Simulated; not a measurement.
# How SrAg5 stores the work of compression

Theory: DFT PBEsol, scalar-relativistic, plane waves, PAW. Run with 420 eV cutoff, 6×6×8 k-mesh, Gaussian smearing of 0.10 eV, no spin polarisation.

The relaxed crystal:

```xyz
6
Lattice="5.6013 0.0000 0.0000 -2.8006 4.8508 0.0000 0.0000 0.0000 4.5981" Properties=species:S:1:pos:R:3 pbc="T T T"
Sr    0.0000    0.0000    0.0000
Ag    0.0000    3.2339    0.0000
Ag    2.8006    1.6169    0.0000
Ag    2.8006    0.0000    2.2991
Ag    1.4003    2.4254    2.2991
Ag   -1.4003    2.4254    2.2991
```

Cell and atoms were relaxed at each target pressure within the start's symmetry (P6/mmm), at zero temperature; other phases can be more stable under pressure. H = E + PV with P the target; E is the free energy at the smearing used, whose derivative the pressure is, per atom and counted from zero pressure. The mesh named is that at zero pressure; some other pressures ran on another.

```csv
P (GPa),V (Å³/atom),E − E0 (meV),H − H0 (meV)
0,20.822,0.0,0.0
1,20.559,0.8,129.1
4,19.881,11.2,507.6
12,18.560,74.8,1464.9
25,17.155,231.8,2908.6
50,15.484,611.5,5443.8
90,13.909,1283.3,9096.5
```

Q: Thermodynamics gives dH/dP = V along a relaxed path. Integrate V over P by the trapezoid rule and compare with the computed enthalpies.

A: With 1 eV/Å³ = 160.22 GPa, each step adds the mean volume times ΔP / 160.22:
| P (GPa) | ∫V dP (meV) | H − H0 (meV) | difference (meV) |
| --- | --- | --- | --- |
| 1 | 129.1 | 129.1 | 0.0 |
| 4 | 507.8 | 507.6 | 0.2 |
| 12 | 1467.5 | 1464.9 | 2.6 |
| 25 | 2916.4 | 2908.6 | 7.8 |
| 50 | 5462.9 | 5443.8 | 19.1 |
| 90 | 9132.1 | 9096.5 | 35.6 |

V(P) curves upward, so the trapezoid rule runs high; integrating a smooth curve through the same points (P as a polynomial of degree 4 in ln V) puts that excess at about 35.2 meV at 90 GPa, against the 35.6 meV found.

Q: At 90 GPa, how much of the enthalpy change is stored energy and how much is the PV term?

A: E rises by 1283 meV/atom and PV is 90 × 13.909 / 160.22 = 7813 meV/atom, so PV makes 86 % of ΔH. So between rival structures at high pressure a small difference in volume can outweigh the difference in energy: 1 % of this volume is worth 78.1 meV/atom at this pressure.

Q: What bulk modulus do the lowest pressures give, and how is the compression shared among the axes?

A: From the pressures that the runs reached, -1.00 GPa (21.104 Å³) and 1.00 GPa (20.559 Å³), B = −ΔP/Δln V = 2.00 / 0.0261 = 77 GPa, a mean over that range. The linear compressibilities −Δln(length)/ΔP are 4.90 along a, 4.90 along b, 3.22 along c (in TPa⁻¹). With fixed angles they add up to 1/B: 13.02 against 13.02. Softest: a and b, at 38 % of the volume change per axis.

Cost: 8 of the runs behind this (inputs of 6 atoms) took 53 s to 3.5 min of wall time each (median 79 s), on one thread of Arm Neoverse V1 or Arm Neoverse V2. Of these: PBEsol cell relaxation, 94 s. Launch command: `dft run input.yaml --threads 1 --pin off --max-ram 2560MiB --backend cpu --events-out ev --progress --plain --runs-dir out`. The hosts were shared, and the program was a development build.
